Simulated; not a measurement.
Runs of the program on GdNi. Symmetry: Cmcm, No. 63, orthorhombic system. Conventional cell: a = 3.778 Å, b = 10.365 Å, c = 4.221 Å, α = 90.00°, β = 90.00°, γ = 90.00°. Around Gd (site symmetry m2m) lie 7 Ni at 2.90 to 2.99 Å. Around Ni (site symmetry m2m) lie 2 Ni at 2.58 Å and 6 Gd at 2.90 to 2.92 Å.

| task | level | cell | k mesh | cutoff (eV) | mesh quality | gap on the mesh (eV) | pressure (GPa) | moment (μB) | relaxed volume (Å³/atom) | largest force (eV/Å) |
| --- | --- | --- | --- | --- | --- | --- | --- | --- | --- | --- |
| single point | r2SCAN50 | as given | 4 × 4 × 3 | 500 | coarse | - | 9.8 | (a) | - | (c) |
| relaxation of cell and atoms | BLYP+D4 | relaxed | 8 × 8 × 6 | 420 | not flagged | none | 0.0 | 14.23 | 20.25 | - |
| single point | HF | as given | 4 × 4 × 3 | 420 | coarse | none | 25.3 | (b) | - | 1.05 |
| relaxation of cell and atoms | BLYP+D3(BJ) | relaxed | 8 × 8 × 6 | 420 | not flagged | - | 0.0 | 14.23 | 19.18 | - |

Alike in all rows: potentials or basis built-in PAW; spin collinear, ferromagnetic start; smearing fermi-dirac 0.05 eV.

Question: Fill in the values left out.

Answer: (a) 14.83; (b) 15.42; (c) 0.25.

Caveats: some runs use coarse meshes; spin-orbit coupling is left out, which moves the levels of the heavy elements; the PAW data sets come from PBE, with cores solved anew for the run's functional, which leaves a small shift of forces and pressure; the magnetic or orbital state may not be the lowest (some runs); the starting moments weren't kept (some runs); the thresholds are loose for stress (some runs); the plane-wave basis is chosen anew once the cell has moved, so the energies of steps on either side of that aren't comparable (some runs); without U or exact exchange the f levels are misplaced, which can close gaps and shift moments and volumes (some runs).

A k mesh can miss the band edges, and the runs leave out spin-orbit coupling on Gd.

A gap of «none» marks a metal or a gap under the smearing width.

Runs at the PBE level aren't shown here.

Wall times with 4 atoms in the input: BLYP+D3(BJ) cell relaxation, 93 s; BLYP+D4 cell relaxation, 97 s; HF single point, 7.6 min; r2SCAN50 single point, 12 min. They ran on 2 threads of Intel Xeon 6975P-C (Granite Rapids) or Intel Xeon Platinum 8488C (Sapphire Rapids). Launch command: `dft run input.yaml --threads 2 --pin off --max-ram 5632MiB --backend cpu --events-out ev --progress --plain --runs-dir out`. The times give a sense of scale, and aren't a controlled comparison. The hosts were shared, and the program was a development build.
